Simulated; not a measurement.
## BAs and its competing phases

Computed with an electronic-structure code, DFT PBE, scalar-relativistic, plane waves, PAW. All cells share a 420 eV cutoff and Γ-centred k meshes spaced about 0.3 Å⁻¹ or finer (0.25 for metals, 2π included). No spin polarisation.

Energies over the elements count from the elements' standard structures at the same level, with no fitted energy shifts.

All energies are static (0 K, no zero-point motion). The reference form of As is held partly by dispersion forces, which this level lacks.

The competitors are the elements and 2 reference phases of this chemical system (from databases or known types: B6As, BAs), relaxed at the same level; other known phases may be missing.

The candidate was reached from: BeTe type (F-43m).

```cif
data_structure
_symmetry_space_group_name_H-M 'P 1'
_symmetry_Int_Tables_number 1
_cell_length_a 3.4004
_cell_length_b 3.4004
_cell_length_c 3.4004
_cell_angle_alpha 60.000
_cell_angle_beta 60.000
_cell_angle_gamma 60.000
_cell_volume 27.80
loop_
_atom_site_label
_atom_site_type_symbol
_atom_site_fract_x
_atom_site_fract_y
_atom_site_fract_z
_atom_site_occupancy
B1 B 0.00000 0.00000 0.00000 1
As1 As 0.25000 0.25000 0.25000 1
```

Question: Where does it stand against these competitors?

Answer: Not stable. Its formation energy is -0.027 eV/atom. The lowest competing mixture at this composition is this:

| phase | space group | source | share of atoms | ΔE_f (eV/atom) |
| --- | --- | --- | --- | --- |
| As | - | element | 0.4167 | -0.0010 |
| B6As | R-3m (No. 166) | Materials Project | 0.5833 | -0.174 |

The lowest database cell of As (-0.0010) lies slightly below the reference, hence the non-zero entry.

The mixture lies at -0.102 eV/atom, and the candidate lies 75 meV/atom above it (74 meV/atom from unrounded values). The same end was reached from a cell as deposited in COD. It is metastable at best. Checks: no imaginary mode on a 4×4×4 q mesh. It has the zinc blende type.
